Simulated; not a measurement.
Point defect: Al on a Ga site in GaP

Method: DFT PBE, scalar-relativistic, plane waves, PAW. (420 eV cutoff, 2×2×2 k-mesh, shifted by half a step, Gaussian smearing of 0.01 eV, collinear spin in charge +1, -1 alone)

Host crystal, relaxed:

```
CELL_PARAMETERS angstrom
3.88110 0.00000 0.00000
-1.94055 3.36113 0.00000
0.00000 0.00000 6.39383
ATOMIC_POSITIONS crystal
Ga 0.66667 0.33333 0.49995
Ga 0.33333 0.66667 0.99995
P 0.66667 0.33333 0.87405
P 0.33333 0.66667 0.37405
```

Supercell of 48 atoms, rows in host cell vectors: -2 0 -1; 2 2 -1; 0 -2 -1. Atoms relax at the host's cell, keeping the symmetry that the supercell leaves at the site. The cell is small, so energies carry finite-size errors of tenths of an eV. The host's Kohn–Sham gap is 1.29 eV. Atoms are taken from and returned to the elements' standard states. Charged cells are corrected for image charges with the computed static dielectric tensor (mean 12.4) and aligned with the host's potential at far atoms (alignment terms reach 0.15 eV). No band-filling term is added, and the Fermi level counts from the host's valence band top.

Starting moments were lost in some runs.

Defect: Al on a Ga site at (0.667, 0.333, 0.500) of the host cell.

What is the formation energy of the neutral defect?

-0.39 eV.

Does the neutral defect carry a moment, and how do its surroundings relax?

The neutral run had no spin polarisation, so a moment wasn't tested. The nearest neighbours before are 3 P at 2.38 Å, 1 P at 2.39 Å; after relaxation the atoms near the site are 3 P at 2.38 Å, 1 P at 2.39 Å; the largest move is 0.01 Å.

Charges +1, 0, -1 were computed. Which is stable where in the gap?

Among the charges computed the stable one is 0 at the valence band top and stays so across the gap. In charge +1, -1 the extra carrier would gain by moving to a band edge of the host, so it isn't bound in the gap. In charge +1, -1 the cell has partly filled bands: a level of the defect may be part filled, the carrier may sit in the host's bands, or levels may cross between the k points, so transitions that involve it are doubtful. Levels between neighbouring charges: (+1/0) -0.31 eV, (0/-1) 1.68 eV.

Time and hardware: 7 of the runs behind this took 1.9 s to 4.9 min of wall time each (median 28 s), on 1 to 4 threads of Arm Neoverse V2 or Intel Xeon 6975P-C (Granite Rapids), where recorded. Of these: PBE single point, 14 s on 4 threads; PBE relaxation (3 runs), 58 s to 4.9 min each on 4 threads. Launch command of the longest: `dft run input.yaml --threads 4 --pin off --max-ram 6144MiB --backend cpu --events-out ev --progress --plain --runs-dir out`. This isn't a like-for-like benchmark. Some machines were shared with other jobs. The program was a development build.
